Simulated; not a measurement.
ZrNi: hydrostatic pressure series

Level of theory: DFT PBEsol, scalar-relativistic, plane waves, PAW. (420 eV cutoff, 14×14×10 k-mesh, Gaussian smearing of 0.10 eV, no spin polarisation)

Reference structure (relaxed):

```
CELL_PARAMETERS angstrom
1.62692 -4.93852 0.00000
1.62692 4.93852 0.00000
0.00000 0.00000 4.02134
ATOMIC_POSITIONS crystal
Zr 0.63886 0.36114 0.25000
Zr 0.36114 0.63886 0.75000
Ni 0.91718 0.08282 0.25000
Ni 0.08282 0.91718 0.75000
```

Cell and atoms are relaxed at each pressure within the symmetry of the start, at zero temperature, so transitions that lower the symmetry aren't seen. The k-mesh given is that at zero pressure and may differ at others.

Task: Give the structure at 20 GPa.

Result:
```
CELL_PARAMETERS angstrom
1.54935 -4.76578 0.00000
1.54935 4.76578 0.00000
0.00000 0.00000 3.92941
ATOMIC_POSITIONS crystal
Zr 0.64122 0.35878 0.25000
Zr 0.35878 0.64122 0.75000
Ni 0.91667 0.08333 0.25000
Ni 0.08333 0.91667 0.75000
```
The structure is orthorhombic, space group Cmcm (No. 63). The conventional cell has a = 3.099 Å, b = 9.532 Å, c = 3.929 Å, α = 90.00°, β = 90.00°, γ = 90.00°. Zr (site symmetry m2m) is surrounded by 7 Ni at 2.56 to 2.64 Å. Ni (site symmetry m2m) has 2 Ni at 2.53 Å and 7 Zr at 2.56 to 2.64 Å as nearest neighbours.

Cost: 6 of the runs behind this (inputs of 4 atoms) needed 3.3 to 4.8 min of wall time each (median 3.6 min), on one thread of Arm Neoverse V2. Launch command: `dft run input.yaml --threads 1 --pin off --max-ram 2560MiB --backend cpu --events-out ev --progress --plain --runs-dir out`. The hosts were shared, so the times are rough. The program was a development build.
